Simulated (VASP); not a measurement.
# TaN (P6_3/mmc) in VASP: notebook, part 2 of 2

VASP 6.6.1. The steps go on from the part before.

**3. Single point, PBEsol+U, collinear spin, zero start**

The input, INCAR:

```
ALGO = Normal
EDIFF = 1E-6
ENCUT = 520
GGA = PS
ISIF = 2
ISMEAR = 0
ISPIN = 2
LASPH = T
LCHARG = F
LDAU = T
LDAUJ = 0 0
LDAUL = 2 -1
LDAUPRINT = 1
LDAUTYPE = 2
LDAUU = 4 0
LMAXMIX = 4
LORBIT = 11
LREAL = F
LWAVE = F
MAGMOM = 0 0 0 0
NBANDS = 28
NELM = 150
PREC = Accurate
SIGMA = 0.05
```

The input, KPOINTS:

```
k-points
0
Gamma
  7 7 4
```

The input, POSCAR:

```
TaN
1.0
    3.0480018400      0.0000000000      0.0000000000
   -1.5240009200      2.6396470300      0.0000000000
    0.0000000000      0.0000000000      4.9179997800
Ta N
2 2
Direct
    0.0000000000      0.0000000000      0.0000000000
    0.0000000000      0.0000000000      0.5000000000
    0.3333333333      0.6666666667      0.2500000000
    0.6666666667      0.3333333333      0.7500000000
```

Potentials or basis: VASP PAW PBE potentials, release 64 (Ta_pv, N).

The run is started by

```sh
cat potpaw_PBE.64/Ta_pv/POTCAR potpaw_PBE.64/N/POTCAR > POTCAR
mpirun -np 1 vasp_std > vasp.out
```

OUTCAR:

```text
EDIFF = 1E-6
   ENCUT = 520
   GGA = PS
   ISIF = 2
   ISMEAR = 0
   ISPIN = 2
   LASPH = T
   LORBIT = 11
   LREAL = F
   NELM = 150
   PREC = Accurate

 ion  position               nearest neighbor table
   1  0.000  0.000  0.000-   3 2.15   4 2.15   4 2.15   3 2.15   4 2.15   3 2.15   2 2.46   2 2.46

   2  0.000  0.000  0.500-   3 2.15   4 2.15   4 2.15   3 2.15   4 2.15   3 2.15   1 2.46   1 2.46

   3  0.333  0.667  0.250-   1 2.15   2 2.15   1 2.15   2 2.15   1 2.15   2 2.15
   4  0.667  0.333  0.750-   1 2.15   2 2.15   1 2.15   2 2.15   1 2.15   2 2.15

  LATTYP: Found a hexagonal cell.
 ALAT       =     3.0480018400
 C/A-ratio  =     1.6135160142

  Lattice vectors:

 A1 = (   3.0480018400,   0.0000000000,   0.0000000000)
 A2 = (  -1.5240009200,   2.6396470300,   0.0000000000)
 A3 = (   0.0000000000,   0.0000000000,   4.9179997800)

Analysis of symmetry for initial positions (statically):
=====================================================================
 Subroutine PRICEL returns:
 Original cell was already a primitive cell.

 Routine SETGRP: Setting up the symmetry group for a
 hexagonal supercell.

 Subroutine GETGRP returns: Found 24 space group operations
 (whereof 12 operations were pure point group operations)
 out of a pool of 24 trial point group operations.

The static configuration has the point symmetry D_3d.
 The point group associated with its full space group is D_6h.

Analysis of symmetry for dynamics (positions and initial velocities):
=====================================================================
 Subroutine PRICEL returns:
 Original cell was already a primitive cell.

 Routine SETGRP: Setting up the symmetry group for a
 hexagonal supercell.

 Subroutine GETGRP returns: Found 24 space group operations
 (whereof 12 operations were pure point group operations)
 out of a pool of 24 trial point group operations.

The dynamic configuration has the point symmetry D_3d.
 The point group associated with its full space group is D_6h.

Analysis of structural, dynamic, and magnetic symmetry:
=====================================================================
 Subroutine PRICEL returns:
 Original cell was already a primitive cell.

 Routine SETGRP: Setting up the symmetry group for a
 hexagonal supercell.

 Subroutine GETGRP returns: Found 24 space group operations
 (whereof 12 operations were pure point group operations)
 out of a pool of 24 trial point group operations.

The overall configuration has the point symmetry D_3d.
[... 179 lines left out ...]
  o =  0.3855  v =  0.0000  0.0000  1.0000 -0.0000  0.0000  0.0000  0.0000  0.0000  0.0000  0.0000      0.0000  0.0000  0.0000  0.0000  0.0000  0.0000  0.0000  0.0000  0.0000  0.0000

atom =   2  type =  1  l = 2

 onsite density matrix

spin component  1

  0.2181  0.0000  0.0000 -0.0106  0.0000
  0.0000  0.2552 -0.0000  0.0000 -0.0106
  0.0000 -0.0000  0.3855  0.0000  0.0000
 -0.0106  0.0000  0.0000  0.2552 -0.0000
  0.0000 -0.0106  0.0000 -0.0000  0.2181

spin component  2

  0.2181  0.0000  0.0000 -0.0106  0.0000
  0.0000  0.2551 -0.0000  0.0000 -0.0106
  0.0000 -0.0000  0.3855  0.0000  0.0000
 -0.0106  0.0000  0.0000  0.2551 -0.0000
  0.0000 -0.0106  0.0000 -0.0000  0.2181

 occupancies and eigenvectors

  o =  0.2152  v =  0.0000  0.0000  0.0000  0.0000  0.0000  0.9663 -0.0000  0.0000  0.2575 -0.0000      0.0000  0.0000  0.0000  0.0000  0.0000  0.0000  0.0000  0.0000  0.0000  0.0000
  o =  0.2152  v =  0.0000  0.0000  0.0000  0.0000  0.0000  0.0000  0.2575 -0.0000  0.0000  0.9663      0.0000  0.0000  0.0000  0.0000  0.0000  0.0000  0.0000  0.0000  0.0000  0.0000
  o =  0.2152  v =  0.9663 -0.0000  0.0000  0.2575 -0.0000  0.0000  0.0000  0.0000  0.0000  0.0000      0.0000  0.0000  0.0000  0.0000  0.0000  0.0000  0.0000  0.0000  0.0000  0.0000
  o =  0.2152  v =  0.0000  0.2575 -0.0000  0.0000  0.9663  0.0000  0.0000  0.0000  0.0000  0.0000      0.0000  0.0000  0.0000  0.0000  0.0000  0.0000  0.0000  0.0000  0.0000  0.0000
  o =  0.2580  v =  0.0000  0.0000  0.0000  0.0000  0.0000 -0.2575  0.0000 -0.0000  0.9663 -0.0000      0.0000  0.0000  0.0000  0.0000  0.0000  0.0000  0.0000  0.0000  0.0000  0.0000
  o =  0.2580  v =  0.0000  0.0000  0.0000  0.0000  0.0000  0.0000  0.9663  0.0000 -0.0000 -0.2575      0.0000  0.0000  0.0000  0.0000  0.0000  0.0000  0.0000  0.0000  0.0000  0.0000
  o =  0.2580  v = -0.2575  0.0000 -0.0000  0.9663 -0.0000  0.0000  0.0000  0.0000  0.0000  0.0000      0.0000  0.0000  0.0000  0.0000  0.0000  0.0000  0.0000  0.0000  0.0000  0.0000
  o =  0.2580  v =  0.0000  0.9663  0.0000 -0.0000 -0.2575  0.0000  0.0000  0.0000  0.0000  0.0000      0.0000  0.0000  0.0000  0.0000  0.0000  0.0000  0.0000  0.0000  0.0000  0.0000
  o =  0.3855  v =  0.0000  0.0000  0.0000  0.0000  0.0000  0.0000 -0.0000  1.0000  0.0000  0.0000      0.0000  0.0000  0.0000  0.0000  0.0000  0.0000  0.0000  0.0000  0.0000  0.0000
  o =  0.3855  v =  0.0000 -0.0000  1.0000  0.0000  0.0000  0.0000  0.0000  0.0000  0.0000  0.0000      0.0000  0.0000  0.0000  0.0000  0.0000  0.0000  0.0000  0.0000  0.0000  0.0000

 number of electron      32.0000002 magnetization      -0.0000013

 Free energy of the ion-electron system (eV)
  ---------------------------------------------------
  ext. energy  EPLUGINS =         0.00000000
  ---------------------------------------------------
  free energy    TOTEN  =       -36.51187153 eV

  energy without entropy =      -36.51017937  energy(sigma->0) =      -36.51102545

 E-fermi :  10.2617     XC(G=0): -13.9146

 val. band max:       10.2542692456   @ k =   0.4286   0.1429   0.2500
 cond. band min:      10.3774642711   @ k =   0.0000   0.0000   0.5000
 fundamental gap:      0.1231950256
 Fermi energy:        10.2616926883

 spin component 1

 k-point     1 :       0.0000    0.0000    0.0000
  band No.  band energies     occupation
      1     -27.6136      1.00000
      2     -25.8275      1.00000
      3     -25.8275      1.00000
      4     -25.4551      1.00000
      5     -25.4551      1.00000
      6     -24.5911      1.00000
[... 733 lines left out ...]
     27      20.8267      0.00000
     28      20.8267      0.00000
 Fermi energy:        10.2616926883

 spin component 2

 k-point     1 :       0.0000    0.0000    0.0000
  band No.  band energies     occupation
      1     -27.6136      1.00000
      2     -25.8275      1.00000
      3     -25.8275      1.00000
      4     -25.4551      1.00000
      5     -25.4551      1.00000
      6     -24.5912      1.00000
[... 733 lines left out ...]
     27      20.8267      0.00000
     28      20.8267      0.00000

------------------------ aborting loop because EDIFF is reached ----------------------------------------

  FORCE on cell =-STRESS in cart. coord.  units (eV):
  Direction    XX          YY          ZZ          XY          YZ          ZX
  --------------------------------------------------------------------------------------
  -------------------------------------------------------------------------------------
  Total        8.4065409      8.4065409     31.1297431     -0.0000000     -0.0000000      0.0000000
  in kB      340.3912010    340.3912025   1260.4816600     -0.0000000     -0.0000000      0.0000000
  external PRESSURE =     647.0880212 kB  Pullay stress =       0.0000000 kB

 VOLUME and BASIS-vectors are now :
 -----------------------------------------------------------------------------
  energy-cutoff  :      520.00
  volume of cell :       39.57
      direct lattice vectors                 reciprocal lattice vectors
     3.048001840  0.000000000  0.000000000     0.328083791  0.189419265  0.000000000
    -1.524000920  2.639647030  0.000000000     0.000000000  0.378838530  0.000000000
     0.000000000  0.000000000  4.917999780     0.000000000  0.000000000  0.203334698

 POSITION                                       TOTAL-FORCE (eV/Angst)
 -----------------------------------------------------------------------------------
      0.00000      0.00000      0.00000        -0.000000      0.000000      0.000000
      0.00000      0.00000      2.45900        -0.000000      0.000000      0.000000
     -0.00000      1.75976      1.22950        -0.000000      0.000000      0.000000
      1.52400      0.87988      3.68850         0.000000      0.000000      0.000000
 -----------------------------------------------------------------------------------
    total drift:                               -0.000000      0.000000      0.000000

  FREE ENERGIE OF THE ION-ELECTRON SYSTEM (eV)
  ---------------------------------------------------
  free  energy   TOTEN  =       -36.5118715323 eV

  energy  without entropy=      -36.5101793745  energy(sigma->0) =      -36.51102545

 total charge

# of ion       s       p       d       tot
------------------------------------------
    1        0.341   6.313   2.606   9.260
    2        0.341   6.313   2.606   9.260
    3        1.232   2.598   0.000   3.830
    4        1.232   2.598   0.000   3.830
--------------------------------------------------
tot          3.145  17.822   5.213  26.180

 magnetization (x)

# of ion       s       p       d       tot
------------------------------------------
    1        0.000  -0.000   0.000   0.000
    2        0.000  -0.000   0.000   0.000
    3       -0.000  -0.000   0.000  -0.000
    4       -0.000  -0.000   0.000  -0.000
--------------------------------------------------
tot         -0.000  -0.000   0.000   0.000
```

OSZICAR:

```text
N       E                     dE             d eps       ncg     rms          rms(c)
DAV:   1     0.287516529194E+03    0.28752E+03   -0.16658E+04  2688   0.123E+03
DAV:   2    -0.271795305029E+02   -0.31470E+03   -0.29707E+03  3048   0.381E+02
DAV:   3    -0.420867232855E+02   -0.14907E+02   -0.14601E+02  3192   0.805E+01
DAV:   4    -0.422218586698E+02   -0.13514E+00   -0.13476E+00  3032   0.777E+00
DAV:   5    -0.422227902089E+02   -0.93154E-03   -0.93140E-03  3136   0.595E-01    0.405E+01
DAV:   6    -0.366740512459E+02    0.55487E+01   -0.99999E+00  3056   0.270E+01    0.174E+01
DAV:   7    -0.365610079946E+02    0.11304E+00   -0.95541E-01  3048   0.697E+00    0.107E+01
DAV:   8    -0.365212414408E+02    0.39767E-01   -0.20053E-01  3032   0.282E+00    0.200E+00
DAV:   9    -0.365115469071E+02    0.96945E-02   -0.21869E-02  2968   0.941E-01    0.486E-01
DAV:  10    -0.365118990044E+02   -0.35210E-03   -0.17402E-03  3272   0.384E-01    0.454E-02
DAV:  11    -0.365118735966E+02    0.25408E-04   -0.62196E-05  3192   0.685E-02    0.265E-02
DAV:  12    -0.365118725515E+02    0.10452E-05   -0.25449E-06  3120   0.122E-02    0.119E-02
DAV:  13    -0.365118713337E+02    0.12178E-05   -0.84733E-07  2224   0.662E-03    0.398E-03
DAV:  14    -0.365118715323E+02   -0.19866E-06   -0.87178E-08  1728   0.222E-03
   1 F= -.36511872E+02 E0= -.36511025E+02  d E =-.169216E-02  mag=     0.0000
```

stdout:

```text
POSCAR found type information on POSCAR TaN
 POSCAR found :  2 types and       4 ions
 scaLAPACK will be used
 -----------------------------------------------------------------------------
|                                                                             |
|                                                                             |
|     You enforced a specific xc type in the INCAR file but a different       |
|     I HOPE YOU KNOW WHAT YOU ARE DOING!                                     |
|                                                                             |
 -----------------------------------------------------------------------------

 LDA part: xc-table for (Slater+PW92), standard interpolation
 POSCAR, INCAR and KPOINTS ok, starting setup
 FFT: planning ... GRIDC
 FFT: planning ... GRID_SOFT
 FFT: planning ... GRID
 WAVECAR not read
 entering main loop
```

Run time: 26 s. Hardware: 1 thread of Intel Xeon 6975P-C (Granite Rapids), shared host; peak memory 0.19 GiB.

What came out:

```
Free energy                                           : -36.5119 eV
Pressure                                              : 64.7 GPa
Band gap on the k mesh                                : none (metal or under the smearing width)
Net moment                                            : 0.00 μB per cell
Valence electrons inside the program's atomic spheres : Ta 9.26; N 3.83
```

Levels at points of the mesh, in eV from the Fermi level:
Spin up:
```tsv
k point	band 13	band 14	band 15	band 16	band 17	band 18	band 19	band 20
(0.00, 0.00, 0.00)	-3.92	-3.92	-3.91	-1.75	-1.75	-0.42	-0.42	2.39
(0.00, 0.00, 0.50)	-6.46	-6.46	-0.28	-0.28	0.12	0.12	0.12	0.12
```
Spin down:
```csv
k point,band 14,band 15,band 16,band 17,band 18,band 19
"(0.00, 0.00, 0.00)",-3.92,-3.91,-1.75,-1.75,-0.42,-0.42
"(0.00, 0.00, 0.50)",-6.46,-0.28,-0.28,0.12,0.12,0.12
```

Eigenvalues of the final occupation matrices:
```
    site  spin  trace               eigenvalues
site 1 d     1   1.33  0.22 0.22 0.26 0.26 0.39
site 1 d     2   1.33  0.22 0.22 0.26 0.26 0.39
site 2 d     1   1.33  0.22 0.22 0.26 0.26 0.39
site 2 d     2   1.33  0.22 0.22 0.26 0.26 0.39
```

Caveat: the pressure on the cell as given is tens of GPa; the PAW data sets were made with another functional, which shifts forces and pressure a little. The state reached can hang on the start; a lower one may exist.
